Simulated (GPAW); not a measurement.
Wanted: an ASE script for a GPAW 26.7.0 run.

```
Task                : single point
Functional          : PBE
Potentials or basis : GPAW PAW data sets (gpaw-data 1.2.1)
Cutoff              : 800 eV
Basis               : pw
k mesh              : 7 × 7 × 8
Occupations         : fermi-dirac, width 0.05 eV
Spin                : collinear spin, ferromagnetic start
Starting moments    : [3.0, 0.0] μB
Maxiter             : 150
```

The system is NdSb.

```
Nd Sb
1.0
     4.10948    0.00000    0.00000
     0.00000    4.10948    0.00000
     0.00000    0.00000    3.45081
Nd Sb
1 1
Direct
  0.00000 0.00000 0.00000
  0.50000 0.50000 0.50000
```

Measurements of this composition are mostly on another form, of space group No. 225.

The input as run:

run.py

```python
from ase import Atoms
from ase.dft.bandgap import bandgap
from ase.io import write
from ase.units import GPa
from gpaw import GPAW, PW

atoms = Atoms(['Nd', 'Sb'],
              cell=[[4.109478, 0.0, 0.0],
                    [0.0, 4.109478, 0.0],
                    [0.0, 0.0, 3.450807]],
              scaled_positions=[[0.0, 0.0, 0.0],
                                [0.5, 0.5, 0.5]],
              pbc=True)
atoms.set_initial_magnetic_moments([3.0, 0.0])

calc = GPAW(mode=PW(800),
            xc='PBE',
            kpts={'size': (7, 7, 8), 'gamma': True},
            occupations={'name': 'fermi-dirac', 'width': 0.05},
            nbands=29,
            convergence={'density': 1e-05, 'energy': 1e-05},
            maxiter=150,
            txt='gpaw.txt')
atoms.calc = calc
energy = atoms.get_potential_energy()
forces = atoms.get_forces()
stress = atoms.get_stress()
calc.write('gs.gpw')
write('result.traj', atoms)
print(f'Energy: {energy:.6f} eV')
print('Forces (eV/A):')
print(forces.round(4))
print('Stress (GPa):', (stress / GPa).round(3))
print('Moments:', calc.get_magnetic_moments().round(3))
print('Fermi level:', round(calc.get_fermi_level(), 4), 'eV')
print(f'Gap: {bandgap(calc)[0]:.4f} eV, direct: {bandgap(calc, direct=True)[0]:.4f} eV')
```

Potentials or basis: GPAW PAW data sets (gpaw-data 1.2.1), pw.

Command:

```bash
$ OMP_NUM_THREADS=1 python run.py
```

It gave:

```json
{"Pressure": "-0.7 GPa", "Band gap on the k mesh": "none (metal or under the smearing width)", "Net moment": "3.73 μB per cell", "Site moments": "Nd +3.31; Sb -0.06 μB"}
```

Caveat: one-centre terms of the f shell are cut off; the magnetic or orbital state may not be the lowest; spin-orbit coupling is left out, which moves the levels of the heavy elements; without U or exact exchange the f levels are misplaced, which can close gaps and shift moments and volumes.

It took 4 min on 1 thread of Arm Neoverse V1, with other jobs on the host, peak memory 0.37 GiB.
